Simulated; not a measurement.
## Property card for Hf₂Ge

These are results of DFT PBE, scalar-relativistic, plane waves, PAW, not measurements.

Plane waves to 420 eV, a k mesh through Γ of 10×10×10 on the computed 6-atom cell and Gaussian smearing (0.10 eV); no spin polarisation.

The structure is relaxed at this level of theory with its symmetry kept, and needn't be the ground state of this composition.

```
Hf Ge
1.0
    -3.31987    3.31987    2.65192
     3.31987   -3.31987    2.65192
     3.31987    3.31987   -2.65192
Hf Ge
4 2
Direct
  0.84481 0.65519 0.50000
  0.34481 0.84481 0.18961
  0.15519 0.34481 0.50000
  0.65519 0.15519 0.81039
  0.75000 0.75000 0.00000
  0.25000 0.25000 0.00000
```

**Question.** Formation energy from the elements' standard states (uncorrected)?

**Answer.** -0.651 eV/atom.

**Question.** Kohn–Sham band gap?

**Answer.** none (metal).

**Question.** Density of states at the Fermi level?

**Answer.** 3.2 states/eV per cell.

**Question.** Orbital (Löwdin) character within 0.5 eV of the Fermi level?

**Answer.** Hf 5d 84 %, Ge 4p 7 %.

**Question.** Bader charge by site (e)?

**Answer.** Hf (4 in the cell) 0.73, Ge (2 in the cell) -1.46.

Spin-orbit coupling is left out, which matters for the bands of heavy elements.

It was relaxed from a Materials Project cell. Löwdin shares on free-atom orbitals overweight diffuse shells.

Wall times with 6 atoms in the input, where recorded: PBE single point, 3.6 min; PBE cell relaxation, 6.6 min. They ran on one thread of Arm Neoverse V1. Launch command: `dft run input.yaml --threads 1 --pin off --max-ram 2560MiB --backend cpu --events-out ev --progress --plain --runs-dir out`. The times give a sense of scale, and aren't a controlled comparison. The hosts were shared, and the program was a development build.
